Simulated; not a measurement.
CaLaMgTaO6: Quadrupolar parameters

The cell is a Materials Project structure (computed, not necessarily an observed phase), taken as it stands.

Space group Pc (No. 7); a = 5.5859, b = 5.7276, c = 9.6804 Å, β = 125.23°.

```csv
site,Wyckoff,site symmetry,x,y,z
Ca,2a,1,0.7531,0.7956,0.2488
La,2a,1,0.2392,0.2999,0.2477
Mg,2a,1,0.9983,0.2464,0.4999
Ta,2a,1,0.4987,0.7570,0.4993
O9,2a,1,0.6596,0.7823,0.7449
O10,2a,1,0.2675,0.0470,0.4570
O11,2a,1,0.8364,0.0537,0.0431
O12,2a,1,0.1640,0.5609,0.4563
O13,2a,1,0.7406,0.5355,0.0481
O14,2a,1,0.3425,0.2747,0.7550
```

One atom of each set is listed.

The numbers come from a DFT calculation (r2SCAN, plane waves and PAW, scalar-relativistic, 500 eV cutoff, Γ-centred 5×4×3 k-points, Fermi–Dirac smearing 0.02 eV).

Conventions: |V_zz| ≥ |V_yy| ≥ |V_xx|, η = (V_xx − V_yy)/V_zz, C_Q = eQV_zz/h.

⁴³Ca: I = 7/2, Q = -40.80 mb; 139La: I = 7/2, Q = 206.0 mb; ²⁵Mg: I = 5/2, Q = 199.4 mb; Ta-181: I = 7/2, Q = 3170 mb; O-17: I = 5/2, Q = -25.58 mb. Nuclear quadrupole moments: year-2017 set (Pyykkö).

```json
{"site": "Ca", "atoms": "2", "first shell": "8 O at 2.36–2.78 Å", "V_zz (10²¹ V/m²)": "-2.42", "η": "0.46", "C_Q (MHz)": "2.38"}
{"site": "La", "atoms": "2", "first shell": "8 O at 2.41–2.79 Å", "V_zz (10²¹ V/m²)": "-10.03", "η": "0.74", "C_Q (MHz)": "-50.0"}
{"site": "Mg", "atoms": "2", "first shell": "6 O at 2.08–2.17 Å", "V_zz (10²¹ V/m²)": "-0.57", "η": "0.14", "C_Q (MHz)": "-2.73"}
{"site": "Ta", "atoms": "2", "first shell": "6 O at 2.00–2.03 Å", "V_zz (10²¹ V/m²)": "4.15", "η": "0.77", "C_Q (MHz)": "318"}
{"site": "O9", "atoms": "2", "first shell": "1 Ta at 2.00 Å, 1 Mg at 2.08 Å, 1 La at 2.41 Å, 1 Ca at 2.47 Å; also 1 La at 3.26 Å, 1 Ca at 3.35 Å", "V_zz (10²¹ V/m²)": "-0.77", "η": "0.44", "C_Q (MHz)": "0.477"}
{"site": "O10", "atoms": "2", "first shell": "1 Ta at 2.00 Å, 1 Mg at 2.11 Å, 1 La at 2.42 Å; also 2 Ca at 2.70–2.78 Å", "V_zz (10²¹ V/m²)": "-1.11", "η": "0.30", "C_Q (MHz)": "0.686"}
{"site": "O11", "atoms": "2", "first shell": "1 Ta at 2.00 Å, 1 Mg at 2.09 Å, 1 La at 2.41 Å; also 2 Ca at 2.73–2.75 Å", "V_zz (10²¹ V/m²)": "-1.05", "η": "0.24", "C_Q (MHz)": "0.651"}
{"site": "O12", "atoms": "2", "first shell": "1 Ta at 2.01 Å, 1 Mg at 2.17 Å, 1 Ca at 2.41 Å; also 2 La at 2.72–2.73 Å", "V_zz (10²¹ V/m²)": "-1.49", "η": "0.84", "C_Q (MHz)": "0.923"}
{"site": "O13", "atoms": "2", "first shell": "1 Ta at 2.03 Å, 1 Mg at 2.15 Å, 1 Ca at 2.42 Å; also 2 La at 2.66–2.79 Å", "V_zz (10²¹ V/m²)": "-1.77", "η": "0.33", "C_Q (MHz)": "1.09"}
{"site": "O14", "atoms": "2", "first shell": "1 Ta at 2.00 Å, 1 Mg at 2.08 Å, 1 Ca at 2.36 Å, 1 La at 2.50 Å; also 1 Ca at 3.28 Å, 1 La at 3.34 Å", "V_zz (10²¹ V/m²)": "-0.83", "η": "0.35", "C_Q (MHz)": "0.514"}
```

The largest force is 0.3 eV/Å, so the atoms aren't at the calculated equilibrium and relaxing them would move these values. Without spin–orbit coupling the gradients at and beside Ta can be off by some per cent, at some sites by more. With these PAW files V_zz is typically within 2 to 3 % of all-electron values, but misses above 10 % occur on Ta.

The run took 92 s of wall time (92 s of CPU time) and 1.4 GiB at its peak, on 1 thread of Intel Xeon Platinum 8488C (Sapphire Rapids) (x86_64; 4 cores open to the job, memory cap 2.5 GiB, no GPU), a shared host with a load of 0.3 a core.
